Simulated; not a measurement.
## YbSb under compression and expansion

```
Yb Sb
1.0
     0.00000    3.19058    3.19058
     3.19058    0.00000    3.19058
     3.19058    3.19058    0.00000
Yb Sb
1 1
Direct
  0.00000 0.00000 0.00000
  0.50000 0.50000 0.50000
```

The conventional cell has a = 6.381 Å, b = 6.381 Å, c = 6.381 Å, α = 90.00°, β = 90.00°, γ = 90.00°. Yb (atom 1) is surrounded by 6 Sb at 3.19 Å. Around Sb (atom 2) lie 6 Yb at 3.19 Å.

The cell is the one relaxed in the Materials Project (mp-1916), not relaxed further here; entries there can be hypothetical.

Semilocal functionals without a Hubbard term describe localised f shells poorly; where the shell is localised, the real material differs.

Spin–orbit coupling is left out, though it moves levels of the heavy atoms by tenths of an eV or more.

Levels of theory: DFT, PBEsol, all-electron LAPW, scalar-relativistic; DFT, PBEsol, PAW with the program's default frozen-core files, scalar-relativistic.

For LAPW: a Γ-centred 10×10×10 k mesh, Fermi–Dirac smearing of 0.03 eV, basis error target 0.25 meV/atom, no spin polarisation. PAW takes a cutoff of 420 eV at this cell (files made with PBE, cores remade for this functional). The runs share mesh, smearing and spin set-up. Plane-wave (PAW) pressures include the program's estimate of the Pulay term.

The cell above is scaled evenly, with fractional coordinates and shape held.

```
V/V(cell)  V (Å³/atom)  P, LAPW (GPa)  P, PAW (GPa)  free energy over the lowest listed, PAW (meV/atom)
   0.9600       31.180          -3.58         -3.59                                                 0.0
   0.9800       31.830          -4.23         -4.25                                                15.9
   1.0000       32.480          -4.81         -4.82                                                34.3
   1.0200       33.129          -5.32         -5.33                                                55.0
   1.0400       33.779          -5.77         -5.78                                                77.5
```

Time and hardware: 10 timed runs behind this (inputs of 2 atoms) took 5.9 to 37 s of wall time each (median 21 s), on one thread (processor not recorded). The program was a development build.
